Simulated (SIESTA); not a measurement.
# MnSe: equation of state with PBEsol

MnSe:

```
Se Mn
1.0
     0.00000    2.91000    2.91000
     2.91000    0.00000    2.91000
     2.91000    2.91000    0.00000
Se Mn
1 1
Direct
  0.75000 0.75000 0.75000
  0.00000 0.00000 0.00000
```

```json
{
  "Program": "SIESTA 5.4.2",
  "Task": "equation of state",
  "Functional": "PBEsol",
  "Potentials or basis": "PseudoDojo 0.4 standard (PBEsol files)",
  "Basis": "DZP (energy shift 0.003 Ry; two zetas on semicore shells)",
  "Grid cutoff": "800 Ry",
  "Energy shift": "0.003 Ry",
  "k mesh": "6 × 6 × 6",
  "Occupations": "fermi-dirac, width 0.05 eV",
  "Spin": "collinear spin, ferromagnetic start",
  "Starting moments": "[0.0, 4.0] μB"
}
```

```
Equilibrium volume : 24.85 Å³/atom (rough: see the caveat)
Bulk modulus       : 45 GPa (rough)
```

Energy against volume, from the lowest point:
```csv
volume (Å³/atom),energy (meV/atom)
23.164,16.10
23.656,7.82
24.149,2.54
24.642,0.00
25.135,0.10
25.628,2.98
26.121,8.62
```

All runs of the series together: 4.5 min on 1 thread of Arm Neoverse V2, with other jobs on the host.

Caveat: the fit is doubtful: noisy points or a state that changes with volume; short orbitals over semicore shells can move pressures by several GPa; the basis of atomic orbitals isn't converged, which shifts pressures, moduli and gaps.
